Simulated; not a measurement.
Density of states of Ti5Ge3 (P6_3/mcm, a = 7.583 Å, b = 7.583 Å, c = 5.218 Å, α = 90.00°, β = 90.00°, γ = 120.00°), in states per eV and primitive cell, averaged over bins of 0.5 eV. The calculation used DFT PBE, scalar-relativistic, plane waves, PAW.

Cutoff 420 eV; k points 6×6×8 on the computed 16-atom cell (Γ-centred); Gaussian smearing, width 0.10 eV; no spin polarisation.

The cell is relaxed at this level. The states (both spins) are summed by tetrahedra on a 9×9×12 mesh at the self-consistent density. Energies are bin centres; the table starts no lower than −8 eV and ends at 6 eV, or lower where the solved bands end.

It is a metal at this level.

```
E − E_F (eV) total Ti 3d Ge 4p Ti 4s Ge 4s
       -7.80   3.18   0.59   0.14   0.18   2.22
       -7.30   0.04   0.01   0.00   0.00   0.03
       -6.80   0.00   0.00   0.00   0.00   0.00
       -6.30   0.00   0.00   0.00   0.00   0.00
       -5.80   0.00   0.00   0.00   0.00   0.00
       -5.30   0.09   0.01   0.04   0.03   0.00
       -4.80   5.52   0.97   2.81   1.27   0.11
       -4.30   8.63   2.06   4.49   1.34   0.34
       -3.80   3.89   1.08   1.97   0.48   0.20
       -3.30   7.26   2.30   3.74   0.72   0.25
       -2.80  10.01   3.72   5.18   0.66   0.18
       -2.30  13.11   5.38   6.82   0.38   0.17
       -1.80  11.87   6.21   4.59   0.53   0.17
       -1.30  14.70   9.30   4.16   0.58   0.10
       -0.80  16.73  14.60   0.95   0.48   0.05
       -0.30  11.17  10.30   0.42   0.11   0.02
        0.20  14.90  13.75   0.40   0.17   0.07
        0.70  14.02  12.85   0.48   0.20   0.07
        1.20  15.96  14.93   0.44   0.14   0.05
        1.70  23.22  22.07   0.46   0.13   0.12
        2.20  20.12  18.93   0.65   0.12   0.21
        2.70  22.15  19.74   1.25   0.34   0.54
        3.20  14.92  11.25   2.04   0.36   0.94
        3.70  11.99   6.76   2.66   0.62   1.46
```

The columns after the total are the main Löwdin projections on the occupied valence shells of the potentials; 2 others are left out. The rest of the total lies in those, in shells that are empty in the free atom, which aren't projected, and between the atoms.

Cost: 1 run of about 7.2 core-minutes, on Intel Xeon Processor @ 2.70GHz (shared hosts).